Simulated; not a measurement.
# AsI3: the cost of one run

Program: an electronic-structure code. Level of theory: DFT, r2SCAN, no spin polarisation, plane waves, PAW. These are calculated values, not measurements.

**1. The structure**

The structure is trigonal, space group R-3 (No. 148). The conventional cell has a = 7.194 Å, b = 7.194 Å, c = 21.392 Å, α = 90.00°, β = 90.00°, γ = 120.00°. As (site symmetry 3) is surrounded by 3 I at 2.55 Å. I (site symmetry 1) is surrounded by 1 As at 2.55 Å.

Its coordinates follow in the input file.

It is a restart: the density comes from an earlier run on this cell.

**2. Self-consistent run**

input.yaml reads:

```yaml
crystal:
  lattice:
    - [8.2521975, 0.0, 0.0]
    - [5.11623272, 6.47478653, 0.0]
    - [5.11646225, 2.47807433, 5.98162068]
  atoms:
    - { symbol: As, position: [0.1985, 0.1985, 0.1985] }
    - { symbol: As, position: [0.8015, 0.8015, 0.8015] }
    - { symbol: I, position: [0.4307, 0.067, 0.7489] }
    - { symbol: I, position: [0.7489, 0.4307, 0.067] }
    - { symbol: I, position: [0.067, 0.7489, 0.4307] }
    - { symbol: I, position: [0.5693, 0.933, 0.2511] }
    - { symbol: I, position: [0.2511, 0.5693, 0.933] }
    - { symbol: I, position: [0.933, 0.2511, 0.5693] }
  symmetry: { tolerance: 0.0003 }
kpoints:
  mp_grid: { grid: [5, 5, 5], shift: [0, 0, 0] }
  band_path:
    path:
      - [0.0, 0.0, 0.0]
      - [0.5, 0.5, 0.5]
      - [0.49997974, 0.77678692, 0.22321173]
      - [0.22318663, 0.49999783, -0.22321467]
      - [-2.027e-05, 0.5000033, 3.25e-06]
      - [0.0, 0.0, 0.0]
      - [-2.647e-05, 0.36160537, -0.36160714]
      - [0.36158319, 0.63839238, -1.47e-06]
      - [0.49998367, 0.49999553, -4.52e-06]
      - [0.0, 0.0, 0.0]
    npoints: 6
magnetization:
  spin_polarized: false
scf:
  occupations: { method: fermi_dirac }
  lower_state_search: "off"
  max_iter: 200
hamiltonian:
  pseudopotentials: { kind: paw }
  xc: r2scan
basis:
  ecutwfc: 500
  fft_grid_basis: typed
output:
  forces: true
  stress: true
  eigenvalues: true
  bader: true
  populations: true
  elf: true
  write_potential: true
  volumetric_format: npy
  dos:
    e_range: [-12, 8]
    de: 0.05
    projected: { site_lists: { As: [As], I: [I] } }
checkpoint:
  read: saved_state
```

What time and memory should one allow on 1 thread of an x86-64 CPU, shared host?

About 3.2 min, with a peak of 2.1 GiB.
